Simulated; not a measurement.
CdO2:

```
Cd O
1.0
     3.47623    0.00000    0.00000
    -1.73811    3.01050    0.00000
     0.00000    0.00000    4.14808
Cd O
1 2
Direct
  0.00000 0.00000 0.00000
  0.33333 0.66667 0.24422
  0.66667 0.33333 0.75578
```

The cell comes from a database or a generator and needn't be the stable form of this composition.

```yaml
Program: an electronic-structure code
Task: relaxation of cell and atoms
Functional: revPBE
Dispersion: D4
Potentials_or_basis: built-in PAW
Cutoff: "420 eV (not typed: the program's choice for these potentials)"
k_mesh: 9 × 9 × 7
Occupations: fermi-dirac, width 0.05 eV
Spin: no spin polarisation
```

At the start: volume 14.47 Å³/atom.

Question: Where does the relaxation end?

Answer: It ends after 9 steps and the volume is 11.99 Å³/atom (-17.2 %); space group P-3m1 (No. 164, to 0.05 Å).

The path:
```csv
step,energy change (eV),largest force (eV/Å),volume (Å³)
1,0.0000,0.0125,43.41
2,-0.1709,0.1469,39.57
3,-0.2567,0.0396,36.95
4,-0.2717,0.0409,35.54
5,-0.2723,0.0187,36.18
6,-0.2725,0.0014,36.17
7,-0.2631,0.0007,36.17
8,-0.2643,0.0010,35.96
9,-0.2633,0.0009,35.96
```

Final structure:
```yaml
crystal:
  lattice:
    - [3.40109, 0.00000, 0.00000]
    - [-1.70054, 2.94543, 0.00000]
    - [0.00000, 0.00000, 3.58953]
  atoms:
    - { symbol: Cd, position: [0.00000, 0.00000, 0.00000] }
    - { symbol: O, position: [0.33333, 0.66667, 0.28362] }
    - { symbol: O, position: [0.66667, 0.33333, 0.71638] }
```

Caveat: the volume moved by over 15 %; the plane-wave basis is chosen anew once the cell has moved, so the energies of steps on either side of that aren't comparable; the pressure holds a Pulay correction of +0.6 GPa for the finite cutoff; pairwise dispersion overbinds metals, which lowers pressure and volume; the PAW data sets come from PBE, with cores solved anew for the run's functional, which leaves a small shift of forces and pressure.

Run time: the revPBE+D4 cell relaxation behind this (3 atoms in its input) needed 17 s on 2 threads of Arm Neoverse V1, with a peak memory of 0.37 GiB. The command was `dft run input.yaml --threads 2 --pin off --max-ram 5632MiB --backend cpu --events-out ev --progress --plain --runs-dir out`. The host was shared, so the time is rough. The program was a development build.
